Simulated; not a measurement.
Input and command of a calculation (plane waves; scalar-relativistic PAW potentials unless the input names others):

```yaml
crystal:
  lattice:
    - [-1.7640811748, 2.3860315245, 2.6524830427]
    - [1.7640811748, -2.3860315245, 2.6524830427]
    - [1.809012333, 2.4194399487, -2.6524830427]
  atoms:
    - { symbol: Li, position: [0.7385447255, 0.2385447255, 0.5] }
    - { symbol: Li, position: [0.2614552745, 0.7614552745, 0.5] }
    - { symbol: C, position: [0.1307754622, 0.0, 0.1307754622] }
    - { symbol: C, position: [0.8692245378, 0.0, 0.8692245378] }
basis:
  ecutwfc: "200 eV"
kpoints:
  mp_grid: { grid: [4, 4, 4] }
hamiltonian:
  xc: pbesol
scf:
  occupations: { method: gaussian, width: 0.05 }
  algorithm: direct_min
output:
  forces: true
  eigenvalues: true
  stress: true
```

```bash
dft run input.yaml --threads 1 --pin off --max-ram 2560MiB --backend cpu --events-out ev --progress --plain --runs-dir out
```

Abridged log:
```
Warning: basis.ecutwfc = 200 eV is below the records' recommended 420 eV, and the density's cutoff is lower with it unless basis.ecutrho_ratio is high enough to keep the records' density cutoff: compare with a run at a higher cutoff
Pseudopotentials: kind: paw
Pseudopotential: Li, paw, valence charge 3, recommended cutoff 420 eV (normal)
Pseudopotential: C, paw, valence charge 4, recommended cutoff 420 eV (normal)
Functional definition: PBEsol
Crystal: 4 atoms, lattice volume = 45.540 Å³
Basis set: ecut = 200 eV, 303 PW (Γ), exchange–correlation on 40×40×40 points (8 copies of the dense FFT grid, shifted against one another)
Bands: 11, of which v1, the nominal top of the filled ones, is band 7 counted from 1 (6 counted from 0)
Symmetry: 4 space group operations
Space group: C2/m (ITA 12), of the structure as read, at distance tolerance 3.6e-5 Å
k-points: 24 of 64
Initial density: superposition of atomic densities (neutral atoms: chi_scale 0, normalization atom), corrected by the library's trained network
Initial wavefunctions: pseudopotential atomic-orbital guess
Functional: x = pbesol(κ = 0.804, μ = 0.12345679), c = pbesol(β = 0.046)
SCF iter   1: F=—  HF=-895.763482 eV  |F-HF|=—  |Δ(HF+E_count)|=         —  Δρ=4.01e-2  dr2=4.20e-1  ethr=1.77e-3  ⟨swp⟩=7.7  Hψ=1223  notcnv=0
SCF iter   2: F=—  HF=-895.666543 eV  |F-HF|=—  |Δ(HF+E_count)|=   9.69e-2  Δρ=1.51e-2  dr2=1.25e-1  ethr=1.77e-3  ⟨swp⟩=3.7  Hψ=770  notcnv=0  defer=1
SCF iter   3: F=—  HF=-895.622504 eV  |F-HF|=—  |Δ(HF+E_count)|=   4.40e-2  Δρ=4.92e-4  dr2=8.27e-5  ethr=4.76e-7  ⟨swp⟩=3.0  Hψ=1166  notcnv=0
SCF iter   4: F=—  HF=-895.622477 eV  |F-HF|=—  |Δ(HF+E_count)|=   2.68e-5  Δρ=4.28e-5  dr2=1.02e-6  ethr=4.76e-7  ⟨swp⟩=3.0  Hψ=495  notcnv=0
SCF iter   5: F=-895.622477 eV  HF=-895.622477 eV  |F-HF|=7.76e-10  |Δ(HF+E_count)|=   3.99e-7  Δρ=3.42e-6  dr2=2.86e-9  ethr=7.32e-9  ⟨swp⟩=2.8  Hψ=453  notcnv=0
SCF 1 converged in 5 iterations: F = -895.622477 eV  dr2 = 2.86e-9
  Residual-converged pass: ⟨swp⟩=3.0  Hψ=518  notcnv=0  max |occ|·‖R‖ = 6.4e-6 eV (tolerance 6.7e-6 eV) dr2=3.29e-9  dr2_onsite=1.50e-10  max |Δocc| = 0.0e0
SCF converged after 5 iterations
Stability not checked: this state was not tested for a lower state beside it, because a direct minimisation reached the state, and no test of it is asked (direct_minimisation; see scf.lower_state_search)
Free energy (F): -895.622477 eV
Harris-Foulkes:  -895.622477 eV  (|F-HF|=7.76e-10)
Internal energy: -895.622477 eV  (E = F + TS)
E sigma→0 (E₀):  -895.622477 eV
Fermi energy:    3.009822 eV
--- Forces (eV/Å), atoms counted from 1 ---
  atom   1  Li     0.00000000     0.00000000    -0.08413089
  atom   2  Li     0.00000000     0.00000000     0.08413089
  atom   3  C      0.00613770     0.36133345     0.00000000
  atom   4  C     -0.00613770    -0.36133345     0.00000000
--- Stress (GPa, compression-positive) ---
        1.259879      -0.167188       0.000000
       -0.167187       1.377561       0.000000
        0.000000       0.000000      -0.948625
  P = ⅓ Tr σ = 0.5629 GPa (5.629 kbar)
```

Apart from outputs and empty bands, the input differs from a reference run on usual settings in scf.algorithm: not typed → "direct_min"; kpoints.mp_grid.grid: [8, 8, 8] → [4, 4, 4]; basis.ecutwfc: 420 → "200 eV". The reference, at the same geometry, gave pressure -0.01 GPa, largest force 0.009 eV/Å, gap on the mesh 3.16 eV. This run converged in 5 SCF iterations (reference: 6) with an energy at zero smearing 874 meV/atom above the reference's, pressure 0.56 GPa, largest force 0.361 eV/Å, gap on the mesh 2.87 eV. Its k mesh and cutoff are looser than usual, and the result moved.

Time: 1.3 s on 1 thread of Arm Neoverse V1, on a shared host, peak memory 0.24 GiB.